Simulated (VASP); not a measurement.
# GaP (P6_3mc) in VASP: a series of runs

One crystal, GaP, is run at these levels: LDA, PBEsol; tasks: phonons, dielectric tensor.

Program: VASP 6.6.1. These are calculated values, not measurements. Logs are shortened: lines on timing, memory, paths and dates and some standing lists are left out, and cuts for length are marked.

**1. Starting point**

It takes space group P6_3mc (No. 186, hexagonal). The conventional cell has a = 3.800 Å, b = 3.800 Å, c = 6.266 Å, α = 90.00°, β = 90.00°, γ = 120.00°. Ga (site symmetry 3m) has 4 P at 2.33 to 2.34 Å as nearest neighbours. P (site symmetry 3m) has 4 Ga at 2.33 to 2.34 Å as nearest neighbours.

Measurements of this composition are mostly on another form, of space group No. 216.

**2. Phonons, LDA**

POSCAR reads:

```
GaP
1.0
    3.8003599716      0.0000000000     -0.0000000000
   -1.9001799858      3.2912082789      0.0000000000
    0.0000000000     -0.0000000000      6.2657588898
  Ga              P
     2     2
Direct
     0.6666666699999979    0.3333333300000021    0.5000680208681948
     0.3333333300000021    0.6666666699999979    0.0000680208681948
     0.6666666699999979    0.3333333300000021    0.8739319791318004
     0.3333333300000021    0.6666666699999979    0.3739319791318003
```

INCAR.step1 reads:

```
SYSTEM = GaP
  PREC = Accurate
  ENCUT = 600
  EDIFF = 1E-8
  ISMEAR = 0
  SIGMA = 0.03
  LREAL = .False.
  LASPH = .True.
  NELM = 80
  ALGO = Normal
  ISIF = 3
  LWAVE = .False.
  LCHARG = .False.
  KPAR = 2
  IBRION = 2
  NSW = 40
  EDIFFG = -0.002
```

INCAR.step2 reads:

```
SYSTEM = GaP
  PREC = Accurate
  ENCUT = 600
  EDIFF = 1E-8
  ISMEAR = 0
  SIGMA = 0.03
  LREAL = .False.
  LASPH = .True.
  NELM = 80
  ALGO = Normal
  ISIF = 2
  LWAVE = .False.
  LCHARG = .False.
  KPAR = 2
  IBRION = 6
  NFREE = 2
  POTIM = 0.015
  NSW = 1
```

KPOINTS reads:

```
regular mesh
0
Gamma
  9 9 4
  0 0 0
```

Potentials or basis: VASP PAW LDA potentials, release 64 (Ga_d, P).

Command:

```
> cat potpaw_LDA.64/Ga_d/POTCAR potpaw_LDA.64/P/POTCAR > POTCAR
> cp INCAR.step1 INCAR
> mpirun -np 2 vasp_std > vasp.out
> cp CONTCAR POSCAR
> cp INCAR.step2 INCAR
> mpirun -np 2 vasp_std > vasp.out
```

OUTCAR:

```text
SYSTEM = GaP
   PREC = Accurate
   ENCUT = 600
   EDIFF = 1E-8
   ISMEAR = 0
   LREAL = .False.
   LASPH = .True.
   NELM = 80
   ISIF = 2
   IBRION = 6
   NFREE = 2
   POTIM = 0.015
   NSW = 1

 ion  position               nearest neighbor table
   1  0.667  0.333  0.500-   4 2.33   4 2.33   4 2.33   3 2.34
   2  0.333  0.667  0.000-   3 2.33   3 2.33   3 2.33   4 2.34
   3  0.667  0.333  0.874-   2 2.33   2 2.33   2 2.33   1 2.34
   4  0.333  0.667  0.374-   1 2.33   1 2.33   1 2.33   2 2.34

  LATTYP: Found a hexagonal cell.
 ALAT       =     3.8004826717
 C/A-ratio  =     1.6490881705

  Lattice vectors:

 A1 = (   3.8004826717,   0.0000000000,   0.0000000000)
 A2 = (  -1.9002413358,   3.2913145403,   0.0000000000)
 A3 = (   0.0000000000,   0.0000000000,   6.2673310162)

Analysis of symmetry for initial positions (statically):
=====================================================================
 Subroutine PRICEL returns:
 Original cell was already a primitive cell.

 Routine SETGRP: Setting up the symmetry group for a
 hexagonal supercell.

 Subroutine GETGRP returns: Found 12 space group operations
 (whereof  6 operations were pure point group operations)
 out of a pool of 24 trial point group operations.

The static configuration has the point symmetry C_3v.
 The point group associated with its full space group is C_6v.

Analysis of symmetry for dynamics (positions and initial velocities):
=====================================================================
 Subroutine PRICEL returns:
 Original cell was already a primitive cell.

 Routine SETGRP: Setting up the symmetry group for a
 hexagonal supercell.

 Subroutine GETGRP returns: Found 12 space group operations
 (whereof  6 operations were pure point group operations)
 out of a pool of 24 trial point group operations.

The dynamic configuration has the point symmetry C_3v.
 The point group associated with its full space group is C_6v.

 Subroutine INISYM returns: Found 12 space group operations
 (whereof  6 operations are pure point group operations),
 and found     1 'primitive' translations

----------------------------------------------------------------------------------------

                                     Primitive cell

  volume of cell :      78.3954

  direct lattice vectors                    reciprocal lattice vectors
     3.800482672  0.000000000  0.000000000     0.263124473  0.151914985  0.000000000
    -1.900241336  3.291314540  0.000000000     0.000000000  0.303829971  0.000000000
     0.000000000  0.000000000  6.267331016     0.000000000  0.000000000  0.159557553

  length of vectors
     3.800482672  3.800482672  6.267331016     0.303829971  0.303829971  0.159557553

  position of ions in fractional coordinates (direct lattice)
     0.666666670  0.333333330  0.500093079
     0.333333330  0.666666670  0.000093079
     0.666666670  0.333333330  0.873906921
     0.333333330  0.666666670  0.373906921

  ion indices of the primitive-cell ions
   primitive index   ion index
                 1           1
                 2           2
                 3           3
                 4           4

----------------------------------------------------------------------------------------

 KPOINTS: regular mesh

Automatic generation of k-mesh.
 Grid dimensions read from file:
 generate k-points for:    9    9    4

 Generating k-lattice:

  Cartesian coordinates                     Fractional coordinates (reciprocal lattice)
     0.029236053  0.016879443  0.000000000     0.111111111 -0.000000000  0.000000000
     0.000000000  0.033758886  0.000000000     0.000000000  0.111111111  0.000000000
     0.000000000  0.000000000  0.039889388     0.000000000  0.000000000  0.250000000

  Length of vectors
     0.033758886  0.033758886  0.039889388

  Shift w.r.t. Gamma in fractional coordinates (k-lattice)
     0.000000000  0.000000000  0.000000000

 Subroutine IBZKPT returns following result:
 ===========================================

 Found     36 irreducible k-points:

 Following reciprocal coordinates:
            Coordinates               Weight
  0.000000  0.000000  0.000000      1.000000
  0.111111 -0.000000  0.000000      6.000000
  0.222222  0.000000  0.000000      6.000000
  0.333333  0.000000  0.000000      6.000000
  0.444444  0.000000  0.000000      6.000000
  0.111111  0.111111  0.000000      6.000000
[... 16 lines left out ...]
  0.333333  0.222222  0.250000     24.000000
  0.333333  0.333333  0.250000      4.000000
 [... further k-points ...]
   k-points           NKPTS =     36   k-points in BZ     NKDIM =     36   number of bands    NBANDS=     22
   number of dos      NEDOS =    301   number of ions     NIONS =      4
   total plane-waves  NPLWV =  45000
   dimension x,y,z NGX =    30 NGY =   30 NGZ =   50
   dimension x,y,z NGXF=    60 NGYF=   60 NGZF=  100
   ions per type =               2   2
   NGX,Y,Z   is equivalent  to a cutoff of  13.12, 13.12, 13.26 a.u.
   NGXF,Y,Z  is equivalent  to a cutoff of  26.25, 26.25, 26.53 a.u.
 SYSTEM =  GaP
   PREC   = accura    normal or accurate (medium, high low for compatibility)
   ISTART =      0    job   : 0-new  1-cont  2-samecut
   ICHARG =      2    charge: 1-file 2-atom 10-const
   ISPIN  =      1    spin polarized calculation?
   LNONCOLLINEAR =      F non collinear calculations
   LSORBIT =      F    spin-orbit coupling
   LASPH  =      T    aspherical Exc in radial PAW
   ENCUT  =  600.0 eV  44.10 Ry    6.64 a.u.   7.59  7.59 12.52*2*pi/ulx,y,z
   NELM   =     80;   NELMIN=  2; NELMDL=  0     # of ELM steps
   EDIFF  = 0.1E-07   stopping-criterion for ELM
   LREAL  =      F    real-space projection
   EDIFFG = 0.1E-06   stopping-criterion for IOM
   NSW    =     85    number of steps for IOM
   IBRION =      6    ionic relax: 0-MD 1-quasi-New 2-CG
   NFREE  =      2    steps in history (QN), initial steepest desc. (CG)
   ISIF   =      2    stress and relaxation
   ISYM   =      2    0-nonsym 1-usesym 2-fastsym
   POTIM  = 0.0150    time-step for ionic-motion
   TEBEG  =    0.0;   TEEND  =   0.0 temperature during run
   PSTRESS=    0.0 pullay stress
   NELECT =      36.0000    total number of electrons
   NUPDOWN=      -1.0000    fix difference up-down
   EMIN   =  10.00;   EMAX   =-10.00  energy-range for DOS
   EFERMI =   0.00;   METHOD = LEGACY
   ISMEAR =     0;   SIGMA  =   0.03  broadening in eV -4-tet -1-fermi 0-gaus
   EFERMI_NEDOS =   21; number of points for ismear=-14 and -15
   IALGO  =     38    algorithm
   IMIX   =      4    mixing-type and parameters
     AMIX     =   0.40;   BMIX     =  1.00
     AMIX_MAG =   1.60;   BMIX_MAG =  1.00
  volume/ion in A,a.u.               =      19.60       132.26
  Fermi-wavevector in a.u.,A,eV,Ry     =   1.263025  2.386772 21.704464  1.595233
  Thomas-Fermi vector in A             =   2.396403
   LORBIT       =      0    0 simple, 1 ext, 2 COOP (PROOUT), +10 PAW based schemes
   GGA     = CA    functional components
   LHFCALC =     F    Hartree Fock is set to
   AEXX    =    0.0000 exact exchange contribution
   IVDW    =     0    specifies the selected vdW correction
   LEPSILON=     F    determine dielectric tensor
   LRPA    =     F    only Hartree local field effects (RPA)
 finite differences with symmetry
 non-spin polarized calculation
 Gauss-broadening in eV      SIGMA  =   0.03
  energy-cutoff  :      600.00
  volume of cell :       78.40
 maximum number of plane-waves:      2645
   NGX = 15   NGY = 15   NGZ = 25

--------------------------------------- Ionic step        1  -------------------------------------------

 number of electron      35.9999987 magnetization

 Free energy of the ion-electron system (eV)
  ---------------------------------------------------
  ext. energy  EPLUGINS =         0.00000000
  ---------------------------------------------------
  free energy    TOTEN  =       -20.87128852 eV

  energy without entropy =      -20.87128852  energy(sigma->0) =      -20.87128852

------------------------ aborting loop because EDIFF is reached ----------------------------------------

  FORCE on cell =-STRESS in cart. coord.  units (eV):
  Direction    XX          YY          ZZ          XY          YZ          ZX
  --------------------------------------------------------------------------------------
  -------------------------------------------------------------------------------------
  Total       -0.0064802     -0.0064802     -0.0021275      0.0000000     -0.0000000      0.0000000
  in kB       -0.1324372     -0.1324372     -0.0434798      0.0000000     -0.0000000      0.0000000
  external PRESSURE =      -0.1027847 kB  Pullay stress =       0.0000000 kB
[... 289 lines left out ...]
  energy  without entropy=      -20.8698168829  energy(sigma->0) =      -20.86981688

--------------------------------------- Ionic step        9  -------------------------------------------

 number of electron      35.9999986 magnetization

 Free energy of the ion-electron system (eV)
  ---------------------------------------------------
  ext. energy  EPLUGINS =         0.00000000
  ---------------------------------------------------
  free energy    TOTEN  =       -20.86983148 eV

  energy without entropy =      -20.86983148  energy(sigma->0) =      -20.86983148

 E-fermi :   5.1158     XC(G=0): -10.3043

 val. band max:        4.9610062494   @ k =   0.0000   0.0000   0.0000
 cond. band min:       6.2614264638   @ k =   0.0000   0.0000   0.0000
 fundamental gap:      1.3004202144
 Fermi energy:         5.1158100264

 k-point     1 :       0.0000    0.0000    0.0000
  band No.  band energies     occupation
      1     -10.0167      2.00000
      2      -9.9280      2.00000
      3      -9.9259      2.00000
      4      -9.9259      2.00000
      5      -9.9020      2.00000
      6      -9.9020      2.00000
[... 574 lines left out ...]
      6      -9.8723      2.00000
[... 14 lines left out ...]
     21       8.5714      0.00000
     22      11.3044      0.00000

 [... further k-points ...]

------------------------ aborting loop because EDIFF is reached ----------------------------------------

  FORCE on cell =-STRESS in cart. coord.  units (eV):
  Direction    XX          YY          ZZ          XY          YZ          ZX
  --------------------------------------------------------------------------------------
  -------------------------------------------------------------------------------------
  Total       -0.0785409     -0.0785409      0.1341385      0.0000000      0.0000000      0.0000000
  in kB       -1.6051492     -1.6051492      2.7414052      0.0000000      0.0000000      0.0000000
  external PRESSURE =      -0.1562977 kB  Pullay stress =       0.0000000 kB
[... 19 lines left out ...]
  FREE ENERGIE OF THE ION-ELECTRON SYSTEM (eV)
  ---------------------------------------------------
  free  energy   TOTEN  =       -20.8698314845 eV

  energy  without entropy=      -20.8698314845  energy(sigma->0) =      -20.86983148

 INTERNAL STRAIN TENSORS FROM DISPLACED ATOMS
 ============================================

 INTERNAL STRAIN TENSOR FOR ION    1 for displacements in x,y,z  (eV/Angst):
          X           Y           Z          XY          YZ          ZX
  --------------------------------------------------------------------------------
  x     0.00000     0.00000     0.00000     6.59326     0.00000    -5.42206
  y     6.59326    -6.59326     0.00000    -0.00000    -5.42207     0.00000
  z    -4.84711    -4.84711     8.68029     0.00000     0.00000     0.00000

 INTERNAL STRAIN TENSOR FOR ION    4 for displacements in x,y,z  (eV/Angst):
          X           Y           Z          XY          YZ          ZX
  --------------------------------------------------------------------------------
  x     0.00000     0.00000    -0.00000    -7.79300     0.00000     5.41793
  y    -7.79300     7.79300     0.00000     0.00000     5.41792    -0.00000
  z     4.88407     4.88407    -8.66063     0.00000    -0.00000     0.00000

 Eigenvectors and eigenvalues of the dynamical matrix
 ----------------------------------------------------

   1 f  =   11.208112 THz    70.422644 2PiTHz  373.862369 cm-1    46.353005 meV
             X         Y         Z           dx          dy          dz
      1.900241  1.097105  3.134249     0.000000    0.000000   -0.101426
     -0.000000  2.194210  0.000583     0.000000   -0.000000    0.101426
      1.900241  1.097105  5.477064    -0.000000   -0.000000    0.699795
     -0.000000  2.194210  2.343398    -0.000000    0.000000   -0.699795

   2 f  =   10.945933 THz    68.775325 2PiTHz  365.117021 cm-1    45.268721 meV
             X         Y         Z           dx          dy          dz
      1.900241  1.097105  3.134249     0.391805    0.000002   -0.000000
     -0.000000  2.194210  0.000583     0.391805    0.000002   -0.000000
      1.900241  1.097105  5.477064    -0.588633   -0.000003    0.000000
     -0.000000  2.194210  2.343398    -0.588633   -0.000003    0.000000
[... 64 lines left out ...]
  12 f/i=    0.006812 THz     0.042803 2PiTHz    0.227234 cm-1     0.028173 meV
             X         Y         Z           dx          dy          dz
      1.900241  1.097105  3.134249     0.016148   -0.588412    0.000000
     -0.000000  2.194210  0.000583     0.016148   -0.588412    0.000000
      1.900241  1.097105  5.477064     0.010748   -0.391657    0.000000
     -0.000000  2.194210  2.343398     0.010748   -0.391657    0.000000

 ELASTIC MODULI CONTR FROM IONIC RELAXATION (kBar)
 Direction    XX          YY          ZZ          XY          YZ          ZX
 --------------------------------------------------------------------------------
 XX        -324.7841    137.6945    166.6966      0.0000      0.0000      0.0000
 YY         137.6945   -324.7841    166.6966     -0.0000     -0.0000     -0.0000
 ZZ         166.6966    166.6966   -297.0528     -0.0000      0.0000      0.0000
 XY           0.0000     -0.0000     -0.0000   -231.2393      0.0000     -0.0000
 YZ           0.0000     -0.0000      0.0000      0.0000   -114.2646     -0.0000
 ZX           0.0000     -0.0000      0.0000      0.0000     -0.0000   -114.2646
 --------------------------------------------------------------------------------
```

Wall time 12 min (2 MPI ranks of Intel Xeon Platinum 8259CL at 2.50GHz (Skylake/Cascade Lake), shared host); peak memory 0.55 GiB.

What came out:

```yaml
Highest_phonon_frequency_at_Γ_LO-TO_splitting_left_out: 374 cm⁻¹
```

Phonon frequencies in cm⁻¹ (negative: imaginary):
| q point | frequencies |
| --- | --- |
| (0.000, 0.000, 0.000) | 0 0 0 75 75 233 356 356 362 365 365 374 |

(Part 1 of 3 ends here.)
